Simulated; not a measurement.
**Property card for ZrSnTe**

All numbers below come from DFT r2SCAN, scalar-relativistic, plane waves, PAW.

Cutoff 500 eV; k points 10×10×4 on the computed 6-atom cell (Γ-centred); Gaussian smearing, width 0.10 eV; no spin polarisation.

The structure is relaxed at this level of theory with its symmetry kept. Whether it is the stable form of this composition wasn't checked.

Space group P4/nmm:1 (No. 129). a = 4.093 Å, b = 4.093 Å, c = 8.794 Å, α = 90.00°, β = 90.00°, γ = 90.00°
```
atom site symmetry x y z
  Zr    2c       4mm  0.5000  0.0000  0.2636
  Sn    2a      -4m2  0.0000  0.0000  0.0000
  Te    2c       4mm  0.5000  0.0000  0.6198
```

| Quantity | Value |
| --- | --- |
| Space group | P4/nmm (No. 129) |
| Volume per atom | 165.7 bohr³ |
| Formation energy from the elements' standard states (uncorrected) | -0.785 eV/atom |
| Generalised Kohn–Sham band gap | none (metal) |
| Density of states at the Fermi level | 0.32 states/eV per cell |
| Löwdin character within 0.5 eV of the Fermi level | Zr 4d 72 %, Sn 5p 12 %, Te 5p 8 % |
| Bulk modulus | 88 GPa |
| Its pressure derivative | 4.6 |
| Bader charges (e) | Zr (2 in the cell) 1.52, Sn (2 in the cell) -0.53, Te (2 in the cell) -0.99 |

Spin-orbit coupling is left out, which matters for the bands of heavy elements.

Cost: 6 runs of about 27 core-minutes in all, on Arm Neoverse V1 (shared hosts).